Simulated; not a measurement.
**Ti2Ag: changing the pressure**

The cell as given:

The structure is tetragonal, space group I4/mmm (No. 139). Conventional cell: a = 2.945 Å, b = 2.945 Å, c = 11.824 Å, α = 90.00°, β = 90.00°, γ = 90.00°. Ag (site symmetry 4/mmm) is surrounded by 8 Ti at 2.91 Å and 4 Ag at 2.95 Å. Ti (site symmetry 4mm) has 8 Ti at 2.79 to 2.95 Å and 4 Ag at 2.91 Å as nearest neighbours.

The cell comes from a database or a generator and needn't be the stable form of this composition.

Kept alike: task relaxation of cell and atoms; functional PBEsol; k mesh 13 × 13 × 13; occupations fermi-dirac, width 0.05 eV; no spin polarisation. Program: an electronic-structure code, all-electron LAPW, scalar-relativistic. The mesh is that of the run's cell of 3 atoms. No spin-orbit coupling.

```csv
"pressure, P (GPa)",volume (Å³/atom)
0,16.595
5,15.987
10,15.474
20,14.643
```

The relaxations keep at least the cell's symmetry (I4/mmm). For a metal such a mesh leaves the last digits unconverged. Runs of this series that gave no sound value for these columns are left out. The runs follow the start's structure, whether or not it is the stable one at these pressures. P is the pressure aimed at, which the runs meet within some hundredths to tenths of a GPa.

The volume falls from 16.595 to 14.643 Å³/atom between 0 and 20 GPa. The volume falls ever more slowly, since the solid stiffens under load. At the pressures aimed at, which the runs meet within some tenths of a GPa, the step from 0 to 5 GPa gives a mean bulk modulus near 134 GPa, the last step 181 GPa.

Timing: 4 timed runs behind this (PBEsol cell relaxation; inputs of 3 atoms) took 2 to 2.3 min of wall time each, on 2 threads of Arm Neoverse V2. Launch command: `dft run input.yaml --threads 2 --pin off --max-ram 8192MiB --backend cpu --events-out ev --progress --plain --runs-dir out`. The hosts were shared with other jobs. The program was a development build.
